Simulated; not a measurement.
An input and the part of its output that reports the observables at the nuclei.

The cell is a computed structure from the Materials Project (it need not be an observed phase), taken as it stands.

```yaml
crystal:
  lattice:
    - [6.025996, 0.0, 0.0]
    - [0.0, 6.025996, 0.0]
    - [0.0, 0.0, 8.673098]
  atoms:
    - { symbol: K, position: [0.5, 0.0, 0.75832] }
    - { symbol: K, position: [0.0, 0.5, 0.25832] }
    - { symbol: K, position: [0.5, 0.0, 0.25832] }
    - { symbol: K, position: [0.0, 0.5, 0.75832] }
    - { symbol: Na, position: [0.5, 0.5, 0.50543] }
    - { symbol: Na, position: [0.0, 0.0, 0.00543] }
    - { symbol: Mo, position: [0.5, 0.5, 0.022577] }
    - { symbol: Mo, position: [0.0, 0.0, 0.522577] }
    - { symbol: O, position: [0.5, 0.5, 0.227616] }
    - { symbol: O, position: [0.71239, 0.28761, 0.980779] }
    - { symbol: O, position: [0.21239, 0.21239, 0.480779] }
    - { symbol: O, position: [0.0, 0.0, 0.727616] }
    - { symbol: O, position: [0.78761, 0.78761, 0.480779] }
    - { symbol: O, position: [0.28761, 0.71239, 0.980779] }
    - { symbol: F, position: [0.236168, 0.763832, 0.503225] }
    - { symbol: F, position: [0.5, 0.5, 0.765632] }
    - { symbol: F, position: [0.263832, 0.263832, 0.003225] }
    - { symbol: F, position: [0.0, 0.0, 0.265632] }
    - { symbol: F, position: [0.736168, 0.736168, 0.003225] }
    - { symbol: F, position: [0.763832, 0.236168, 0.503225] }
kpoints:
  mp_grid: { grid: [4, 4, 3] }
scf:
  occupations: { method: fermi_dirac, width: 0.02 }
hamiltonian:
  xc: r2scan
  pseudopotentials: { kind: paw }
output:
  forces: true
  stress: true
  populations: true
  efg:
    quadrupole_moments_barn: { K: 0.0603, Na: 0.104, Mo: -0.022, O: -0.02558 }
    contact_densities: true
```

```sh
dft run input.yaml --threads 1 --pin off --max-ram 2560MiB --backend cpu --events-out ev --progress --plain --runs-dir out
```

Of the output, the block on the nuclei alone is shown; the set-up, the SCF iterations, energies, forces and stress are cut. One atom of each set with nearly equal values is shown.

```
--- PAW observables at the nuclei: V_zz in 10²¹ V/m², potentials from the cell's mean, atoms counted from 1 ---
  atom   1  K  V_zz =    -0.897389   η = 0.4310   by run symmetry: allowed   C_q = -1.3084 MHz
            electrostatic potential = -2064.342102 V   contact ρ = 34722.529540 e/Å³
  atom   5  Na V_zz =    -0.261879   η = 0.7654   by run symmetry: allowed   C_q = -0.6585 MHz
            electrostatic potential = -979.122391 V   contact ρ = 5892.435453 e/Å³
  atom   7  Mo V_zz =   -31.460248   η = 0.5065   by run symmetry: allowed   C_q = +16.7355 MHz
            electrostatic potential = -6341.833108 V   contact ρ = 594863.809454 e/Å³
  atom   9  O  V_zz =    +6.635955   η = 0.7049   by run symmetry: allowed   C_q = -4.1045 MHz
            electrostatic potential = -619.290189 V   contact ρ = 2154.771767 e/Å³
  atom  10  O  V_zz =    -5.832136   η = 0.5849   by run symmetry: allowed   C_q = +3.6073 MHz
            electrostatic potential = -620.343305 V   contact ρ = 2154.282851 e/Å³
  atom  15  F  V_zz =    +8.801568   η = 0.3562   by run symmetry: allowed
            electrostatic potential = -735.984353 V   contact ρ = 3120.331761 e/Å³
  atom  16  F  V_zz =    -5.466000   η = 0.9122   by run symmetry: allowed
            electrostatic potential = -737.441005 V   contact ρ = 3120.165162 e/Å³
```

Hardware: 1 thread of Intel Xeon 6975P-C (Granite Rapids) (x86_64; 16 cores open to the job, memory cap 2.5 GiB, no GPU), a shared host with a load of 0.4 a core. Wall time 47 s, CPU time 47 s, peak memory 1.2 GiB.

At this cell the r2SCAN pressure is -6 GPa, so with r2SCAN the cell would shrink if it were relaxed. The entry's cell may itself be off. The largest force is 1.5 eV/Å, so the atoms aren't at the calculated equilibrium and relaxing them would move these values. Without spin–orbit coupling (the program notes it for Mo) the gradients can shift by some per cent, and by up to a factor of two, as the program warns.
